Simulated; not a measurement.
LiC (Immm) from a database of computed structures (r2SCAN geometry), in the program:

```
Li C
1.0
    -1.80540    2.41098    2.67887
     1.80540   -2.41098    2.67887
     1.80540    2.41098   -2.67887
Li C
2 2
Direct
  0.73875 0.23875 0.50000
  0.26125 0.76125 0.50000
  0.87045 0.00000 0.87045
  0.12955 0.00000 0.12955
```

G0W0@r2SCAN with 345 empty bands, a screening cutoff of 220 eV and a 6×6×6 mesh (PAW, contour deformation) gives 5.857 eV over the mesh points, from an r2SCAN gap of 3.791 eV; it sums over 352 bands with 347 plane waves in the screening and a wave cutoff of 500 eV. G0W0 here is at a finite number of bands, screening cutoff and k mesh, not at the basis limit. Spin-unpolarised throughout; all numbers are computed.

**Question.** Estimate the gap with starting point PBE0.

**Answer.** 6.468 eV (+0.611 eV), from a Kohn-Sham gap of 5.471 eV.

**Question.** Estimate the gap with starting point PBE.

**Answer.** 5.540 eV (-0.317 eV), from a Kohn-Sham gap of 3.368 eV.

**Question.** Another run gave a Kohn-Sham gap of 3.791 eV and a G0W0 gap of 5.748 eV, summing over 146 bands with 139 plane waves in the screening and a wave cutoff of 500 eV. What was changed?

**Answer.** Empty bands 139, screening cutoff 120 eV. The counts of bands and plane waves show it.

Time and hardware: 4 timed runs behind this (inputs of 4 atoms) took 33 to 96 s of wall time each, on one NVIDIA H100 GPU, with 2 threads of AMD EPYC 7R13 (Zen 3). The hosts were shared, and the program was a development build.
